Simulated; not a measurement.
Runs of the program on CsAu. The structure is cubic, space group Pm-3m (No. 221). The conventional cell has a = 4.258 Å, b = 4.258 Å, c = 4.258 Å, α = 90.00°, β = 90.00°, γ = 90.00°. Au (site symmetry m-3m) is surrounded by 8 Cs at 3.69 Å. Cs (site symmetry m-3m) has 8 Au at 3.69 Å as nearest neighbours.

```tsv
task	level	k mesh	cutoff (eV)	smearing	basis error allowed	mesh quality	gap on the mesh (eV)	pressure (GPa)
single point	RPBE	6 × 6 × 6	124	gaussian 0.1 eV	0.001 eV/atom	not flagged	(b)	2.7
phonons	PBE	5 × 5 × 5	133	methfessel-paxton 0.2 eV	0.001 eV/atom	not flagged	2.13	-
single point	PBEsol	6 × 6 × 6	123	gaussian 0.02 eV	0.001 eV/atom	not flagged	0.89	-0.8
single point	PBE	3 × 3 × 3	113	fermi-dirac 0.04 eV	0.002 eV/atom	coarse	3.19	(a)
```

Alike in all rows: potentials or basis all-electron LAPW, scalar-relativistic; no spin polarisation; cell as given.

Task: Fill in the values left out.

Result: (a) 0.8; (b) 1.09.

Caveats: some runs use coarse meshes; spin-orbit coupling is left out, which moves the levels of the heavy elements; an odd mesh through Γ misses points on the zone boundary, where band edges often lie (some runs).

A k mesh can miss the band edges, and the runs leave out spin-orbit coupling on Au, Cs.

Wall-clock times: PBE single point (2 atoms), 3.6 s; RPBE single point (2 atoms), 7.3 s; PBEsol single point (2 atoms), 9.9 s; PBE phonon run, 20 s. They ran on one thread of Intel Xeon at 2.7 GHz. The times give a sense of scale, and aren't a controlled comparison. The hosts were shared, so the times are rough. The program was a development build.
